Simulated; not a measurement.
# Two-dimensional strain map in HgPd

Level of theory: DFT PBEsol, scalar-relativistic, plane waves, PAW. Settings: plane waves to 420 eV, k-mesh 16×16×14 (Γ-centred), Gaussian smearing 0.15 eV. Spin–orbit coupling is left out, which can shift energies with elements as heavy as these. No spin polarisation. Energies are free energies at this smearing, counted from the undisturbed cell; pressure is positive in compression.

Reference structure (as given, not relaxed at this level; it stands at 0.0 GPa, and it needn't be the usual structure):

```xyz
2
Lattice="3.0300 0.0000 0.0000 0.0000 3.0300 0.0000 0.0000 0.0000 3.6920" Properties=species:S:1:pos:R:3 pbc="T T T"
Hg    0.0000    0.0000    0.0000
Pd    1.5150    1.5150    1.8460
```

The cell is strained by p along both x and y and by q along z, fractional coordinates fixed. Points are written (p, q).

Energy above the undisturbed cell in meV/atom (a dash: not computed):

```csv
p \ q,-0.080,-0.040,0.000,0.040,0.080
-0.080,?,433.0,273.3,?,116.5
0.000,68.9,–,0.0,–,47.3
0.080,45.7,–,155.9,–,307.8
```

Fill in the withheld energies.

(-0.080, -0.080): 662.6; (-0.080, 0.040): 171.5.

Timing: 11 of the runs behind this (PBEsol single point; inputs of 2 atoms) took 14 to 25 s of wall time each (median 18 s), on one thread of Arm Neoverse V1 (where recorded). Some hosts were shared with other jobs. The program was a development build.
